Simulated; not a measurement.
The cell is the one relaxed in the Materials Project (mp-632291), not relaxed further here; entries there can be hypothetical.

Input and log of a run on H: DFT, r2SCAN, all-electron LAPW, scalar-relativistic.

```yaml
crystal:
  lattice:
    - [-1.69153447, 1.69153447, 2.05847399]
    - [1.69153447, -1.69153447, 2.05847399]
    - [1.69153447, 1.69153447, -2.05847399]
  atoms:
    - { symbol: H, position: [0.90986229, 0.90986229, 0.0] }
    - { symbol: H, position: [0.09013771, 0.09013771, 0.0] }
kpoints:
  mp_grid: { grid: [12, 12, 12] }
  band_path:
    path:
      - [0.0, 0.0, 0.0]
      - [0.0, 0.0, 0.5]
      - [0.25, 0.25, 0.25]
      - [0.0, 0.5, 0.0]
      - [0.0, 0.0, 0.0]
      - [0.5, 0.5, -0.5]
      - [0.418814966, 0.581185034, -0.418814966]
      - [-0.418814966, 0.418814966, 0.418814966]
      - [0.0, 0.0, 0.0]
    npoints: 8
scf:
  occupations: { method: fermi_dirac, width: 0.01 }
hamiltonian:
  xc: r2scan
  pseudopotentials: { kind: all_electron, lapw: { basis_error: 0.0005 } }
output:
  forces: true
  stress: true
  eigenvalues: true
  populations: true
  dos: { projected: true, de: 0.2, e_range: [-14, 8] }
```

Output:

```
H: projections on atomic orbitals take those of the free atom 1s1, of charge +0.00 (hamiltonian.pseudopotentials.projection_atoms)
LAPW: plane waves up to 14.585 Å⁻¹, error target 5.0e-4 eV per atom; small_component_spin mean_spin; H in spheres of 0.371 Å, 1 of its electrons in bands, Dirac shells []
Engine: dft
Pseudopotentials: kind: all_electron
Pseudopotential: H, LAPW, valence charge 1, Koelling and Harmon's equation, gaussian nucleus
Functional definition: r2SCAN
  parameter k0 = 0.174
  parameter k1 = 0.065
  parameter a1 = 4.9479
  exchange = r2scan_x(k0 = k0, k1 = k1, a1 = a1)
  correlation = r2scan_c
Crystal: 2 atoms, lattice volume = 23.560 Å³
Basis set: ecut = 810.4377882267847 eV, 1233 PW (Γ), exchange–correlation at level 3
Bands: 5, of which v1, the nominal top of the filled ones, is band 1 counted from 1 (0 counted from 0)
Symmetry: 16 space group operations
Space group: I4/mmm (ITA 139), of the structure as read, at distance tolerance 2.9e-5 Å
k-points: 163 of 1728
Non-local potential: H, projectors of the file, none
Initial density: superposition of atomic densities (chi_scale 0.1, normalization cell)
Initial wavefunctions: plane waves of lowest kinetic energy (no species holds an atomic orbital)
Functional: x = r2scan, c = r2scan; τ floored in thin density (d = 2e-4 eV/Å³)
iter 1 solved again at ethr=6.62e-2 eV; its pass at ethr=1.00e-1 eV (dr2=1.32e0 eV) is discarded
SCF iter   1: F=—  HF=-32.364062 eV  |F-HF|=—  |Δ(HF+E_count)|=         —  Δρ=8.54e-2  dr2=1.32e0  dr2_τ=3.98e-2  ethr=6.62e-2  ⟨swp⟩=2.0  Hψ=5685  notcnv=0
preconditioner: auto → none  [insulator: Δε(μ)=11.069 eV  Ē_g=19.012 eV  σ=0.010 eV  W_gap=1.00  n_scr=0 (ndim 8)  ℏωp=10.8 eV  f_vac=0.000  D(μ)=0.00/eV (n_scr^D=0)  ε∞_Penn≈1.3]
SCF iter   2: F=—  HF=-31.961054 eV  |F-HF|=—  |Δ(HF+E_count)|=   4.03e-1  Δρ=3.43e-2  dr2=2.17e-1  dr2_τ=5.27e-3  ethr=6.62e-2  ⟨swp⟩=2.0  Hψ=2282  notcnv=0
iter 3 solved again at ethr=7.06e-6 eV; its pass at ethr=1.08e-2 eV (dr2=1.41e-4 eV) is discarded
SCF iter   3: F=—  HF=-31.881297 eV  |F-HF|=—  |Δ(HF+E_count)|=   7.98e-2  Δρ=1.41e-3  dr2=1.72e-4  dr2_τ=1.36e-4  ethr=7.06e-6  ⟨swp⟩=3.0  Hψ=5292  notcnv=0
SCF iter   4: F=—  HF=-31.881361 eV  |F-HF|=—  |Δ(HF+E_count)|=         —  Δρ=1.64e-4  dr2=5.18e-6  dr2_τ=2.40e-6  ethr=7.06e-6  ⟨swp⟩=2.8  Hψ=2432  notcnv=0
the basis was enlarged: its passes take 9.9 KiB over the memory plan, 1 of 1 planned eigensolver slots
SCF iter   5: F=-31.881373 eV  HF=-31.881373 eV  |F-HF|=9.58e-8  |Δ(HF+E_count)|=   1.11e-5  Δρ=1.36e-5  dr2=3.73e-8  dr2_τ=8.68e-9  ethr=2.59e-7  ⟨swp⟩=3.0  Hψ=2445  notcnv=0
SCF 1 converged in 5 iterations: F = -31.881373 eV  dr2 = 3.73e-8
NSCF: frozen V_eff on 65 k-points
SCF converged after 5 iterations
Free energy (F): -31.881373 eV
Harris-Foulkes:  -31.881373 eV  (|F-HF|=9.58e-8)
Internal energy: -31.881373 eV  (E = F + TS)
E sigma→0 (E₀):  -31.881373 eV
Fermi energy:    -3.614636 eV
--- Per-component energies (eV) ---
  E_band       = -18.667349
  E_kinetic    = 31.134898
  E_xc         = -19.045116
  E_electrostatic = -43.971154  (all electrons and nuclei)
  E_smearing   = -0.000000  (= −TS)
  E_closure    = 0.000000  (closes the sum)
  Σ components = -31.881373   (vs F -31.881373, Δ=0.00e0)
  Basis errors (estimates in eV, not in F): energy 4.9e-4 per atom: plane waves 4.8e-4 (2.9e-4 summed), levels above the bands 0.0e0, relativity 8.1e-10, radial functions 1.4e-5, core shells 0.0e0; eigenvalues (radial functions only) 2.2e-4; not estimated: angular momenta, meshes, grids; target (lapw.basis_error) 5.0e-4; muffin-tin radii H 0.371 Å
--- Forces (eV/Å), atoms counted from 1 ---
  atom   1  H     -0.00000000     0.00000000     0.01395854
  atom   2  H      0.00000000     0.00000000    -0.01395854
  max |Σ_I F_I| component: 5.20e-18 eV/Å
--- Stress (GPa, compression-positive) ---
        0.184039      -0.000000      -0.000000
       -0.000000       0.184039       0.000000
       -0.000000       0.000000       0.190702
  P = ⅓ Tr σ = 0.1863 GPa (1.863 kbar)
--- Band table (eV; the first three rows and the last of 163) ---
  k-point 0: bands = ["-10.8229", "6.2439", "9.4255", "16.0966", "16.0966"]
  k-point 1: bands = ["-10.7238", "5.9715", "9.1155", "15.4203", "16.4034"]
  k-point 2: bands = ["-10.4415", "5.3083", "8.3982", "14.2033", "15.3033"]
  k-point 162: bands = ["-8.4353", "2.4463", "8.1123", "8.7171", "8.7171"]
--- Löwdin populations: 2 sites ---
  site symbol       q [e]
     0      H      0.9716
     1      H      0.9716
  spilling = 0.028406 (of n_electrons = 2.000000)
```

The run behind this (2 atoms in its input) needed 16 s of wall time on one thread (processor not recorded). The program was a development build.
